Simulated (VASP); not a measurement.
Runs of VASP 6.6.1 on BaC2. Symmetry: I4/mmm, No. 139, tetragonal system. Conventional cell: a = 4.407 Å, b = 4.407 Å, c = 7.269 Å, α = 90.00°, β = 90.00°, γ = 90.00°. Ba (site symmetry 4/mmm) has 10 C at 3.00 to 3.18 Å as nearest neighbours. C (site symmetry 4mm) has 1 C at 1.26 Å as nearest neighbours. The cell comes from a database or a generator and needn't be the stable form of this composition.

```csv
task,level,potentials or basis,spin,cell,k mesh,cutoff (eV),gap on the mesh (eV),pressure (GPa),relaxed volume (Å³/atom),largest force (eV/Å)
band structure,LDA,"VASP PAW LDA potentials, release 64 (Ba_sv, C)","SOC, no magnetisation",as given,7 × 7 × 7,520,-,-3.6,-,0.53
relaxation of cell and atoms,LDA,"VASP PAW LDA potentials, release 64 (Ba_sv, C)",off,relaxed,9 × 9 × 9,600,1.25,0.0,21.75,-
band structure,LDA,"VASP PAW LDA potentials, release 64 (Ba_sv, C)",off,as given,9 × 9 × 9,520,1.48,-,-,-
band structure,PBEsol,"VASP PAW PBE potentials, release 64 (Ba_sv, C)",off,as given,9 × 9 × 9,520,(b),-,-,-
relaxation of cell and atoms,PBEsol,"VASP PAW PBE potentials, release 64 (Ba_sv, C)",off,relaxed,9 × 9 × 9,600,(c),-0.1,(a),0.01
```

Alike in all rows: smearing fermi-dirac 0.05 eV.

**Question.** Estimate the missing entries.

**Answer.** (a) 22.53; (b) 1.55; (c) 1.41.

Caveats: spin-orbit coupling is left out, which moves the levels of the heavy elements (some runs); an odd mesh through Γ misses points on the zone boundary, where band edges often lie (some runs); the PAW data sets were made with another functional, which shifts forces and pressure a little (some runs).

A k mesh can miss the band edges, and rows without SOC leave out spin-orbit coupling on Ba.

Runs at the PBE level aren't shown here.

Wall times with 3 atoms in the input: LDA band structure, 83 s; PBEsol band structure, 91 s; PBEsol cell relaxation, 2.9 min; LDA band structure with spin-orbit coupling, 3.2 min; LDA cell relaxation, 4.8 min. They ran on one MPI rank of Intel Xeon 6975P-C (Granite Rapids). Launch command of the longest: `mpirun -np 1 vasp_std > vasp.out`. The times give a sense of scale, and aren't a controlled comparison. The hosts were shared, so the times are rough.
